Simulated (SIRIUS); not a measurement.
# Al (P-1) in SIRIUS: equation of state

Aim: energy against volume of Al in PBE, for its equilibrium volume and stiffness.

Everything below comes from runs of SIRIUS 7.10.0. Logs are shortened: lines on timing, memory, paths and dates and some standing lists are left out, and cuts for length are marked. The log counts tension as positive stress, the text compression.

## 1. Starting point

The typed cell holds 2 atoms: a = 2.881 Å, b = 2.742 Å, c = 4.189 Å, α = 95.60°, β = 75.65°, γ = 109.95°.

This isn't the form of Al at room conditions, which is fcc.

## 2. Single point, PBE, 14.16 Å³/atom (volume scaled by 0.94)

The input, sirius.json:

```json
{
  "control": {
    "processing_unit": "cpu",
    "verbosity": 2,
    "num_bands_to_print": 9,
    "print_forces": true,
    "print_stress": true
  },
  "parameters": {
    "electronic_structure_method": "pseudopotential",
    "xc_functionals": ["XC_GGA_X_PBE", "XC_GGA_C_PBE"],
    "gk_cutoff": 6.4,
    "pw_cutoff": 12.8,
    "ngridk": [10, 10, 7],
    "shiftk": [0, 0, 0],
    "smearing": "fermi_dirac",
    "smearing_width": 0.0018374661,
    "num_bands": 9,
    "num_mag_dims": 0,
    "num_dft_iter": 100,
    "energy_tol": 1e-08,
    "density_tol": 1e-06
  },
  "iterative_solver": {
    "type": "davidson",
    "min_tolerance": 1e-09,
    "tolerance_scale": [0.1, 0.25]
  },
  "mixer": {
    "type": "anderson",
    "beta": 0.7,
    "max_history": 8
  },
  "settings": {
    "tol_ne": 1e-10,
    "pseudo_grid_cutoff": 6.5
  },
  "unit_cell": {
    "lattice_vectors": [
      [-2.603303808093, 3.49079287834, 3.079977330314],
      [2.781401213194, -3.116890620413, 2.884172495818],
      [4.823247057908, 6.046225554083, 0.551999644697]
    ],
    "atom_coordinate_units": "lattice",
    "atom_types": ["Al"],
    "atom_files": {
      "Al": "Al.json"
    },
    "atoms": {
      "Al": [
        [0.00632718, 0.00461273, 0.00702049],
        [0.49367282, 0.49538727, 0.49297951]
      ]
    }
  }
}
```

Potentials or basis: PseudoDojo 0.4.1 PBE standard (scalar relativistic).

On the command line:

```console
> upf_to_json Al.upf
> OMP_NUM_THREADS=1 sirius.scf --input=sirius.json --output=out.json --task=0
```

The log of the run:

```text
[info] SIRIUS version : 7.10.0
[info] number of MPI ranks           : 1
[info] MPI grid                      : 1 1
[info] maximum number of OMP threads : 1
[fft] FFT context for density and potential
[fft] =====================================
[fft]   comm size                             : 1
[fft]   plane wave cutoff                     : 12.8
[fft]   grid size                             : 24 24 36   total : 20736
[fft]   grid limits                           : -11 12   -11 12   -17 18
[fft]   number of G-vectors within the cutoff : 3386
[fft]   local number of G-vectors             : 3386
[fft]   number of G-shells                    : 3386
[fft] FFT context for coarse grid
[fft] =====================================
[fft]   comm size                             : 1
[fft]   plane wave cutoff                     : 12.8
[fft]   grid size                             : 24 24 36   total : 20736
[fft]   grid limits                           : -11 12   -11 12   -17 18
[fft]   number of G-vectors within the cutoff : 3386
[fft]   local number of G-vectors             : 3386
[fft]   number of G-shells                    : 3386
[unit cell] lattice vectors
[unit cell]   a1 :      -2.6033038081      3.4907928783      3.0799773303
[unit cell]   a2 :       2.7814012132     -3.1168906204      2.8841724958
[unit cell]   a3 :       4.8232470579      6.0462255541      0.5519996447
[unit cell] reciprocal lattice vectors
[unit cell]   b1 :      -0.6296739159      0.4067400191      1.0467959002
[unit cell]   b2 :       0.5487068297     -0.5354682187      1.0706764597
[unit cell]   b3 :       0.6464066478      0.5283203956     -0.0524238231
[unit cell] unit cell volume :       191.17640105 [a.u.^3]
[unit cell] 1/sqrt(omega)    :         0.07232407
[unit cell] MT volume        :         0.00000000 ( 0.00%)
[unit cell] IT volume        :       191.17640105 (100.00%)
[unit cell] number of atom types : 1
[unit cell] type id : 0 symbol : Al mt_radius :  18.750000 num_atoms : 2
[unit cell] total number of atoms : 2
[unit cell] number of symmetry classes : 1
[unit cell] number of PAW atoms : 0
[unit cell] atom id  type id  class id             position                      vector_field
[unit cell] ------------------------------------------------------------------------------------------
[unit cell]      0        0        0      0.00633   0.00461   0.00702      0.00000   0.00000   0.00000
[unit cell]      1        0        0      0.49367   0.49539   0.49298      0.00000   0.00000   0.00000
[unit cell] atom id         position (Cartesian, a.u.)
[unit cell] ---------------------------------------------
[unit cell]      0       0.030220    0.050157    0.036667
[unit cell]      1       2.470452    3.159907    3.221408
[unit cell] class id : 0 atom id : 0 1
[unit cell] minimum bond length:     4.508573
[unit cell] total number of pseudo wave-functions: 8
[sym] space group number   : 2
[... 279 lines left out ...]
[find] smearing (-TS)                 :      -0.00027267
[find] SCF correction                 :       0.00000006
[find] Total energy                   :      -4.60862230 (Ha),      -9.21724460 (Ry)
[find] Free energy (E-TS)             :      -4.60889497 (Ha),      -9.21778995 (Ry)
[find] band gap (eV)                  :       0.00000000
[find] Efermi                         :       0.34895149
[find] iteration : 9, RMS : 4.124314864534e-08, energy difference : -2.549604971591e-09
[find] Hartree energy of density residual : 3.224452769621e-13
[find] bands are converged : false
[find] iterative solver converged : true
[find] converged after 10 SCF iterations!
[find] Charges and magnetic moments
[find] --------------------------------------------------------------------------------
[find] total charge          : 6.000000
[find] Energy
[find] --------------------------------------------------------------------------------
[find] valence_eval_sum               :       1.03726918
[find] <rho|V^{XC}>                   :      -2.28162454
[find] <rho|E^{XC}>                   :      -2.25703189
[find] <mag|B^{XC}>                   :       0.00000000
[find] <rho|V^{H}>                    :       0.03232608
[find] one-electron contribution      :       3.28656764 (Ha),       6.57313527 (Ry)
[find] hartree contribution           :       0.01616304
[find] xc contribution                :      -2.25703189
[find] ewald contribution             :      -5.65432114
[find] PAW contribution               :       0.00000000
[find] smearing (-TS)                 :      -0.00027267
[find] SCF correction                 :       0.00000006
[find] Total energy                   :      -4.60862230 (Ha),      -9.21724460 (Ry)
[find] Free energy (E-TS)             :      -4.60889497 (Ha),      -9.21778995 (Ry)
[find] band gap (eV)                  :       0.00000000
[find] Efermi                         :       0.34895149
[ground_state] === stress tensor components [kbar] ===
[ground_state] === stress_kin ===
[ground_state] -1923.394644  -21.276586   22.287651
[ground_state]   -21.276586-1992.182457   -5.203694
[ground_state]    22.287651   -5.203694-1950.217998
[ground_state] === stress_har ===
[ground_state]    -8.366256    7.020277   -4.085831
[ground_state]     7.020277   -7.335452    0.617094
[ground_state]    -4.085831    0.617094   -9.172335
[ground_state] === stress_ewald ===
[ground_state]  2740.038904 -161.666402  120.184032
[ground_state]  -161.666402 2965.028005  361.583921
[ground_state]   120.184032  361.583921 2996.626855
[ground_state] === stress_vloc ===
[ground_state]  -218.140915  118.179573  -85.976617
[ground_state]   118.179573 -459.631461 -310.058096
[ground_state]   -85.976617 -310.058096 -473.485651
[ground_state] === stress_xc ===
[ground_state]    40.405931   -0.438934    0.287269
[ground_state]    -0.438934   41.040049    0.895829
[ground_state]     0.287269    0.895829   41.115648
[ground_state] === stress_core ===
[ground_state]   929.678955    6.548752   -4.858927
[ground_state]     6.548752  923.907248  -10.576799
[ground_state]    -4.858927  -10.576799  922.440145
[ground_state] === stress_nonloc ===
[ground_state] -1790.947097  -61.191345   45.820669
[ground_state]   -61.191345-1744.770394   91.581557
[ground_state]    45.820669   91.581557-1731.117041
[ground_state] === stress_us_nl ===
[ground_state] -1790.947097  -61.191345   45.820669
[ground_state]   -61.191345-1744.770394   91.581557
[ground_state]    45.820669   91.581557-1731.117041
[ground_state] === stress_total ===
[ground_state]  -230.725122 -112.824665   93.658245
[ground_state]  -112.824665 -273.944462  128.839813
[ground_state]    93.658245  128.839813 -203.810377
[ground_state] ==== total Forces in Ha/bohr =====
[ground_state] atom:    0, force:      -0.0080948     -0.0061741      0.0028449
[ground_state] atom:    1, force:       0.0080948      0.0061741     -0.0028449
[ground_state] ==== ultrasoft contribution from Qij =====
[ground_state] atom:    0, force:       0.0000000      0.0000000      0.0000000
[ground_state] atom:    1, force:       0.0000000      0.0000000      0.0000000
[ground_state] ==== non-local contribution from Beta-projector =====
[ground_state] atom:    0, force:      -0.0120138     -0.0091735      0.0013247
[ground_state] atom:    1, force:       0.0120138      0.0091735     -0.0013247
[ground_state] ==== contribution from local potential =====
[ground_state] atom:    0, force:       0.0392978      0.0300355     -0.0020950
[ground_state] atom:    1, force:      -0.0392978     -0.0300355      0.0020950
[ground_state] ==== contribution from core density =====
[ground_state] atom:    0, force:       0.0010227      0.0007630     -0.0000755
[ground_state] atom:    1, force:      -0.0010227     -0.0007630      0.0000755
[ground_state] ==== Ewald forces from ions =====
[ground_state] atom:    0, force:      -0.0364017     -0.0277994      0.0036908
[ground_state] atom:    1, force:       0.0364017      0.0277994     -0.0036908
[~DFT_ground_state] local op. applied: 90406
[~DFT_ground_state] evp. work count: 46291.7
[~DFT_ground_state] number of iterative solver steps: 14862
```

Wall time 52 s (1 thread of Arm Neoverse V1, shared host); peak memory 0.56 GiB.

Results:

```yaml
Free_energy: -125.4144 eV
Pressure: 23.6 GPa
Largest_force: 0.544 eV/Å
Band_gap_on_the_k_mesh: none (metal or under the smearing width)
```

## 3. Single point, PBE, 14.47 Å³/atom (volume scaled by 0.96)

sirius.json, as its differences from that of step 2:

```diff
@@ -39,5 +39,5 @@
     "lattice_vectors": [
-      [-2.603303808093, 3.49079287834, 3.079977330314],
-      [2.781401213194, -3.116890620413, 2.884172495818],
-      [4.823247057908, 6.046225554083, 0.551999644697]
+      [-2.621637537513, 3.515376736889, 3.101668026103],
+      [2.800989190881, -3.13884127751, 2.904484238989],
+      [4.857214705663, 6.088806010187, 0.555887094038]
     ],
```

Potentials or basis: PseudoDojo 0.4.1 PBE standard (scalar relativistic).

On the command line:

```console
> upf_to_json Al.upf
> OMP_NUM_THREADS=1 sirius.scf --input=sirius.json --output=out.json --task=0
```

Wall time 55 s (1 thread of Arm Neoverse V1, shared host); peak memory 0.57 GiB.

It converged, with:

| Item | Value |
| --- | --- |
| Free energy | -125.4971 eV |
| Pressure | 20.4 GPa |
| Largest force | 0.513 eV/Å |
| Band gap on the k mesh | none (metal or under the smearing width) |

## 4. Single point, PBE, 14.77 Å³/atom (volume scaled by 0.98)

sirius.json, as its differences from that of step 3:

```diff
@@ -39,5 +39,5 @@
     "lattice_vectors": [
-      [-2.621637537513, 3.515376736889, 3.101668026103],
-      [2.800989190881, -3.13884127751, 2.904484238989],
-      [4.857214705663, 6.088806010187, 0.555887094038]
+      [-2.639718367721, 3.539621480494, 3.123059516074],
+      [2.820306968158, -3.160489142845, 2.924515797759],
+      [4.890713796582, 6.13079910275, 0.559720919377]
     ],
```

On the command line:

```console
> upf_to_json Al.upf
> OMP_NUM_THREADS=1 sirius.scf --input=sirius.json --output=out.json --task=0
```

It took 54 s on 1 thread of Arm Neoverse V1, shared host; peak memory 0.57 GiB.

The run converged. Its results:

- Free energy: -125.5682 eV
- Pressure: 17.4 GPa
- Largest force: 0.484 eV/Å
- Band gap on the k mesh: none (metal or under the smearing width)

## 5. Single point, PBE, 15.37 Å³/atom (volume scaled by 1.02)

sirius.json, as its differences from that of step 4:

```diff
@@ -39,5 +39,5 @@
     "lattice_vectors": [
-      [-2.639718367721, 3.539621480494, 3.123059516074],
-      [2.820306968158, -3.160489142845, 2.924515797759],
-      [4.890713796582, 6.13079910275, 0.559720919377]
+      [-2.675155057574, 3.587138848177, 3.164984780887],
+      [2.858167955342, -3.202916878653, 2.963775728217],
+      [4.956368796049, 6.21310152905, 0.567234848394]
     ],
```

On the command line:

```console
> upf_to_json Al.upf
> OMP_NUM_THREADS=1 sirius.scf --input=sirius.json --output=out.json --task=0
```

Run time: 56 s. Hardware: 1 thread of Arm Neoverse V1, shared host; peak memory 0.59 GiB.

It converged, with:

```yaml
Free_energy: -125.6796 eV
Pressure: 12.3 GPa
Largest_force: 0.431 eV/Å
Band_gap_on_the_k_mesh: none (metal or under the smearing width)
```

## 6. Single point, PBE, 15.67 Å³/atom (volume scaled by 1.04)

sirius.json, as its differences from that of step 5:

```diff
@@ -39,5 +39,5 @@
     "lattice_vectors": [
-      [-2.675155057574, 3.587138848177, 3.164984780887],
-      [2.858167955342, -3.202916878653, 2.963775728217],
-      [4.956368796049, 6.21310152905, 0.567234848394]
+      [-2.692526681126, 3.610432610353, 3.185537206002],
+      [2.876728007622, -3.223715622955, 2.983021564376],
+      [4.988553910882, 6.253447474719, 0.570918294808]
     ],
```

Potentials or basis: PseudoDojo 0.4.1 PBE standard (scalar relativistic).

On the command line:

```console
> upf_to_json Al.upf
> OMP_NUM_THREADS=1 sirius.scf --input=sirius.json --output=out.json --task=0
```

It took 57 s on 1 thread of Arm Neoverse V1, shared host; peak memory 0.6 GiB.

It converged, with:

```
Free energy            : -125.7216 eV
Pressure               : 10.1 GPa
Largest force          : 0.407 eV/Å
Band gap on the k mesh : none (metal or under the smearing width)
```

## 7. Single point, PBE, 15.97 Å³/atom (volume scaled by 1.06)

sirius.json, as its differences from that of step 6:

```diff
@@ -39,5 +39,5 @@
     "lattice_vectors": [
-      [-2.692526681126, 3.610432610353, 3.185537206002],
-      [2.876728007622, -3.223715622955, 2.983021564376],
-      [4.988553910882, 6.253447474719, 0.570918294808]
+      [-2.709676994883, 3.633429616364, 3.205827798981],
+      [2.89505161, -3.244249397041, 3.00202221405],
+      [5.020328996343, 6.293279424141, 0.574554815165]
     ],
```

On the command line:

```console
> upf_to_json Al.upf
> OMP_NUM_THREADS=1 sirius.scf --input=sirius.json --output=out.json --task=0
```

Run time: 57 s. Hardware: 1 thread of Arm Neoverse V1, shared host; peak memory 0.6 GiB.

It converged, with:

| Item | Value |
| --- | --- |
| Free energy | -125.7557 eV |
| Pressure | 8.1 GPa |
| Largest force | 0.385 eV/Å |
| Band gap on the k mesh | none (metal or under the smearing width) |

## 8. Equation of state, PBE

Potentials or basis: PseudoDojo 0.4.1 PBE standard (scalar relativistic).

This step only gathers the single runs of the series.

Results:

```
Equilibrium volume                        : 17.54 Å³/atom (rough: see the caveat)
Bulk modulus at fixed shape and positions : 71 GPa (rough)
```

Energy against volume, from the lowest point:
| volume (Å³/atom) | energy (meV/atom) |
| --- | --- |
| 14.165 | 170.64 |
| 14.466 | 129.28 |
| 14.767 | 93.73 |
| 15.069 | 63.48 |
| 15.370 | 38.06 |
| 15.672 | 17.04 |
| 15.973 | 0.00 |

Caveat: the minimum lies near or beyond the end of the volumes run; the cell was scaled at fixed shape and fractional positions, which overstates the stiffness of a crystal with free parameters, most of all of layers and chains.
